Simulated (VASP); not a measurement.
Nb2N:

```xyz
3
Lattice="3.1574 0.0000 0.0000 -1.5787 2.7344 0.0000 0.0000 0.0000 4.8567" Properties=species:S:1:pos:R:3 pbc="T T T"
Nb    0.0000    1.8229    3.6308
Nb    1.5787    0.9115    1.2259
N     0.0000    0.0000    2.4283
```

The cell comes from a database or a generator and needn't be the stable form of this composition.

```yaml
Program: VASP 6.6.1
Task: relaxation of cell and atoms
Functional: PBEsol
Potentials_or_basis: VASP PAW PBE potentials, release 64 (Nb_sv, N)
Cutoff: 600 eV
k_mesh: 10 × 10 × 6
Occupations: fermi-dirac, width 0.05 eV
Spin: no spin polarisation
```

At the start: pressure -10.7 GPa; volume 13.98 Å³/atom.

Task: How do energy, volume and symmetry change on relaxing?

Result: Over 6 steps the energy falls by 20.9 meV/atom and the volume is 13.42 Å³/atom (-4.0 %); space group P-3m1 (No. 164, to 0.05 Å).

The path:
```
step  energy change (eV)  largest force (eV/Å)  pressure (GPa)  volume (Å³)
   1              0.0000                0.5060          -10.74        41.93
   2              0.3353                1.6894           34.65        36.50
   3             -0.0626                0.0429           -0.66        40.30
   4             -0.0627                0.0084            0.12        40.22
   5             -0.0627                0.0215           -0.10        40.25
   6             -0.0627                0.0022           -0.12        40.26
```

Final structure:
```
CELL_PARAMETERS angstrom
3.11323 0.00000 0.00000
-1.55661 2.69614 0.00000
0.00000 0.00000 4.79640
ATOMIC_POSITIONS crystal
Nb 0.33333 0.66667 0.74609
Nb 0.66667 0.33333 0.25391
N 0.00000 0.00000 0.50000
```

Caveat: the PAW data sets were made with another functional, which shifts forces and pressure a little.

The PBEsol cell relaxation behind this (3 atoms in its input) took 16 min of wall time on one MPI rank of AMD EPYC 7R43 (Zen 3). Launch command: `mpirun -np 1 vasp_std > vasp.out`. The host was shared with other jobs, which can slow a run.
